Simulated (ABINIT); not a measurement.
Runs of ABINIT 10.8.3 (patched build) on TaC. Symmetry: Fm-3m, No. 225, cubic system. The conventional cell has a = 4.446 Å, b = 4.446 Å, c = 4.446 Å, α = 90.00°, β = 90.00°, γ = 90.00°. Ta (site symmetry m-3m) has 6 C at 2.22 Å as nearest neighbours. C (site symmetry m-3m) has 6 Ta at 2.22 Å as nearest neighbours. 

```tsv
level	gap on the mesh (eV)	pressure (GPa)
PBEsol	none	(b)
RPBE	none	(a)
BLYP	none	16.8
WC	none	-0.2
AM05	none	-3.3
```

Alike in all rows: task single point; potentials or basis JTH PAW PBE v2.0; no spin polarisation; cell as given; k mesh 10 × 10 × 10; cutoff (eV) 626; smearing fermi-dirac 0.05 eV.

Q: Fill in the values left out.

A: (a) 10.6; (b) -1.5.

Caveats: the PAW data sets were made with another functional, which shifts forces and pressure a little.

A k mesh can miss the band edges, and the runs leave out spin-orbit coupling on Ta.

A gap of «none» marks a metal or a gap under the smearing width.

Runs at the PBE level aren't shown here.

Wall time of the runs with 2 atoms in the input: RPBE single point, 24 s; WC single point, 24 s; AM05 single point, 24 s; PBEsol single point, 26 s; BLYP single point, 26 s. They ran on one thread of Arm Neoverse V1. The times give a sense of scale, and aren't a controlled comparison. The hosts were shared with other jobs.
